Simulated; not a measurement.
VIr: how the axes shrink under pressure

VIr, P4/mmm, a = 2.720 Å, c = 3.634 Å. The structure is a COD entry; whether it is the stable form wasn't checked. The program: PBEsol, PAW, 420 eV, Γ-centred 16×16×12 mesh on 2 atoms, Gaussian smearing 0.10 eV; no spin polarisation. Cell and atoms are relaxed at each pressure, and no other structure is tried, so the rows at high pressure may lie past a change of phase. y = 100 ln(c/c0) with c0 = 3.6342 Å, so nearly a change in per cent. The pressures are the targets, met within 0.07 GPa.

| P (GPa) | y | 100 ln(a/a0) |
| --- | --- | --- |
| -2.0 | ? | ? |
| 0.0 | 0.00 | 0.00 |
| 2.0 | -0.22 | -0.21 |
| 5.0 | -0.51 | -0.54 |
| 10.0 | -1.00 | -1.05 |
| 20.0 | -1.89 | -1.97 |
| 40.0 | -3.44 | -3.53 |

Fit y = c1 P + c2 P² to the other rows, give the linear compressibility along c, and predict the missing y.

Least squares on the rows shown. y = −0.1039 P + 0.0004474 P². The linear compressibility along c is −c1/100 = 1.04 per TPa, against 1.09 along a from the same fit to the last column (its missing entry is 0.23): the crystal is about as stiff along both at low pressure. At P = -2.0 the fit asked for gives 0.21. The run gave 0.22, so the fit is 0.01 too low, within twice the rms miss on the fitted rows (0.008).

Spin–orbit coupling is left out, which can shift energies with elements as heavy as these.

Timing: 7 of the runs behind this (inputs of 2 atoms) needed 50 to 84 s of wall time each (median 68 s), on one thread (processor not recorded). Of these: PBEsol cell relaxation, 81 s. Launch command: `dft run input.yaml --threads 1 --pin off --max-ram 1331MiB --backend cpu --events-out ev --progress --plain --runs-dir out`. The program was a development build.
